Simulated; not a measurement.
# TiNi: compression at zero temperature

An exercise on one series of results from a longer session: the logs are not shown, and one member is left open.

Method: DFT r2SCAN, scalar-relativistic, plane waves, PAW.

1 further run of the same task is left out (set aside as unsound or not needed).

### The system as given

It takes space group Pm-3m (No. 221, cubic). Conventional cell: a = 2.989 Å, b = 2.989 Å, c = 2.989 Å, α = 90.00°, β = 90.00°, γ = 90.00°. Ti (site symmetry m-3m) has 8 Ni at 2.59 Å in its first shell of neighbours. Ni (site symmetry m-3m) is surrounded by 8 Ti at 2.59 Å.

As a file:

```xyz
2
Lattice="2.9888 0.0000 0.0000 0.0000 2.9888 0.0000 0.0000 0.0000 2.9888" Properties=species:S:1:pos:R:3 pbc="T T T"
Ti    1.4944    1.4944    1.4944
Ni    0.0000    0.0000    0.0000
```

This cell was relaxed beforehand with the same method: volume 13.35 Å³/atom, gap on the mesh none (metal).

Set-up of the first run:

Input file input.yaml:

```yaml
crystal:
  lattice:
    - [2.9982158396, 0.0, 0.0]
    - [0.0, 2.9982158396, 0.0]
    - [0.0, 0.0, 2.9982158396]
  atoms:
    - { symbol: Ti, position: [0.5, 0.5, 0.5] }
    - { symbol: Ni, position: [0.0, 0.0, 0.0] }
basis:
  ecutwfc: 500
kpoints:
  mp_grid: { grid: [14, 14, 14] }
hamiltonian:
  xc: r2scan
scf:
  occupations: { method: gaussian, width: 0.1 }
output:
  forces: true
  stress: true
  eigenvalues: true
relax:
  adjacent_minimum: "off"
  f_tol: 0.008
  max_steps: 50
  cell: { stress_tol: 0.08, p_target: -1.0 }
```

Started as:

```sh
$ dft run input.yaml --threads 1 --pin off --max-ram 2560MiB --backend cpu --events-out ev --progress --plain --runs-dir out
```

Among the steps run: Relaxing at -1 GPa; Relaxing at 1 GPa; Target pressure 4 GPa; 12 GPa; Relaxing at 25 GPa; Target pressure 50 GPa; Target pressure 90 GPa.

One of the session's tables, all rows but one given; the rest of the session is left out.

It belongs to the step «Volume, cell and gap against pressure». Lengths are those of the vectors of the cell that was run:

```
P (GPa)  V (Å³/atom)  a (Å)  b (Å)  c (Å)  ΔH (eV/atom)
     -1        13.42  2.994  2.994  2.994        -0.084
      0        13.35  2.989  2.989  2.989         0.000
      1            ?      ?      ?      ?             ?
      4        13.05  2.967  2.967  2.967         0.330
     12        12.56  2.929  2.929  2.929         0.969
     25        11.91  2.877  2.877  2.877         1.960
     50        11.00  2.802  2.802  2.802         3.740
     90        10.00  2.715  2.715  2.715         6.353
```

Estimate the missing values for P (GPa) = 1.

Worked estimate for «V (Å³/atom)». A straight line through the neighbours (0, 13.35) and (4, 13.05) gives 13.35 + (13.05 − 13.35) × (1 − 0) / (4 − 0) = 13.28; a parabola fitted to 4 rows on both sides gives 13.27.

**Answer.** V (Å³/atom): 13.27; a (Å): 2.983; b (Å): 2.983; c (Å): 2.983; ΔH (eV/atom): 0.083. In «V (Å³/atom)» the line misses by +0.01 and the parabola by 0.00.

ΔH is E + PV over the energy at zero pressure; a, b and c are the vectors of the computed cell. 

Caveats from the session: Other structures may take over in this range; these runs cannot find them. Warnings in the runs' records: seeded moment not kept.

Timing: 8 timed runs behind this (inputs of 2 atoms) took 18 s to 2 min of wall time each (median 25 s), on one thread of Arm Neoverse V2. Among them: r2SCAN cell relaxation, 2 min. The hosts were shared with other jobs. The program was a development build.
